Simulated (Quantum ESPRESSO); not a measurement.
Runs of Quantum ESPRESSO 7.5 on PbO (Litharge). It takes space group P4/nmm (No. 129, tetragonal). The conventional cell has a = 3.990 Å, b = 3.990 Å, c = 5.010 Å, α = 90.00°, β = 90.00°, γ = 90.00°. Pb (site symmetry 4mm) has 4 O at 2.33 Å as nearest neighbours. O (site symmetry -4m2) has 4 Pb at 2.33 Å as nearest neighbours. 

| level | potentials or basis | k mesh | form of the LDA correlation | pressure (GPa) | largest force (eV/Å) |
| --- | --- | --- | --- | --- | --- |
| PBE | GBRV 1.5 PBE | 6 × 6 × 4, shifted | - | 2.7 | 0.05 |
| PBEsol | GBRV 1.5 PBEsol | 6 × 6 × 4, shifted | - | (a) | 0.36 |
| LDA | GBRV 1.5 LDA | 8 × 8 × 6, shifted | PZ81 | -3.9 | 0.62 |
| LDA | GBRV 1.5 LDA | 6 × 6 × 6, shifted | PZ81 | -3.9 | 0.62 |
| LDA | GBRV 1.5 LDA | 4 × 4 × 4, shifted | PZ81 | -3.9 | 0.62 |

Alike in all rows: task dielectric tensor; no spin polarisation; cell as given; cutoff (eV) 612; smearing fermi-dirac 0.05 eV.

**Question.** Fill in the values left out.

**Answer.** (a) -1.2.

Caveats: the cell is more than 3 GPa from zero pressure, which shifts response properties (some runs).

Cost: 5 timed runs behind this (inputs of 4 atoms) needed 5.8 to 23 min of wall time each (median 9.1 min), on one thread of Intel Xeon at 2.5 GHz (Skylake/Cascade Lake). The hosts were shared with other jobs, which can slow a run.
